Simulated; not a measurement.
H3OF: ¹⁷O NMR of the central transition

Cell: a COD entry.

```cif
data_H3OF
_symmetry_space_group_name_H-M 'Pnma'
_symmetry_Int_Tables_number 62
_cell_length_a 6.2100
_cell_length_b 4.1720
_cell_length_c 6.1950
_cell_angle_alpha 90.000
_cell_angle_beta 90.000
_cell_angle_gamma 90.000
loop_
_atom_site_label
_atom_site_type_symbol
_atom_site_symmetry_multiplicity
_atom_site_Wyckoff_symbol
_atom_site_fract_x
_atom_site_fract_y
_atom_site_fract_z
H1 H 8 d 0.3960 0.4540 0.2620
H9 H 4 c 0.3070 0.2500 0.0530
O O 4 c 0.4113 0.2500 0.1755
F F 4 c 0.3510 0.7500 0.3779
```

One atom of each set is listed.

Level of theory: DFT, PBE, plane waves and PAW, scalar-relativistic, 420 eV cutoff, Γ-centred 4×5×4 k-points, Fermi–Dirac smearing 0.02 eV.

¹⁷O has I = 5/2 and Q = -25.58 mb (Pyykkö 2018); at 9.4 T its Larmor frequency is ν₀ = 54.3 MHz. Only the quadrupole interaction is simulated: positions count from each site's isotropic chemical shift, and J coupling is left out, as are shift anisotropy and dipolar coupling, which fast spinning averages.

**Question.** Simulate the second-order pattern (fast magic-angle spinning, Gaussian broadening 0.3 kHz) of site O (3 H at 1.00–1.01 Å).

**Answer.** The calculation gives C_Q = 8.12 MHz and η = 0.05, so ν_Q = 1.22 MHz and the centre of gravity lies at -134 ppm (-7.29 kHz).

(offset (kHz), height): (-18.96, 0), (-18.39, 1), (-17.82, 5), (-17.26, 5), (-16.69, 5), (-16.12, 5), (-15.55, 5), (-14.99, 5), (-14.42, 6), (-13.85, 6), (-13.28, 6), (-12.72, 6), (-12.15, 7), (-11.58, 46), (-11.01, 83), (-10.45, 53), (-9.88, 44), (-9.31, 40), (-8.74, 38), (-8.18, 36), (-7.61, 36), (-7.04, 36), (-6.47, 37), (-5.91, 38), (-5.34, 40), (-4.77, 44), (-4.20, 50), (-3.64, 62), (-3.07, 100), (-2.50, 73), (-1.93, 2), (-1.37, 0)

At O V_zz stands upright on the plane through its three neighbours (within 1°).

At this cell the principal stresses reach 6 GPa in size with PBE, which can matter for small gradients. The largest force is 1.2 eV/Å, so the atoms aren't at the calculated equilibrium and relaxing them would move these values.

The run took 16 s of wall time (14 s of CPU time) and 0.46 GiB at its peak, on 1 thread of Arm Neoverse V2 (aarch64; 8 cores open to the job, memory cap 2.5 GiB, no GPU), a shared host with a load of 1.8 a core.
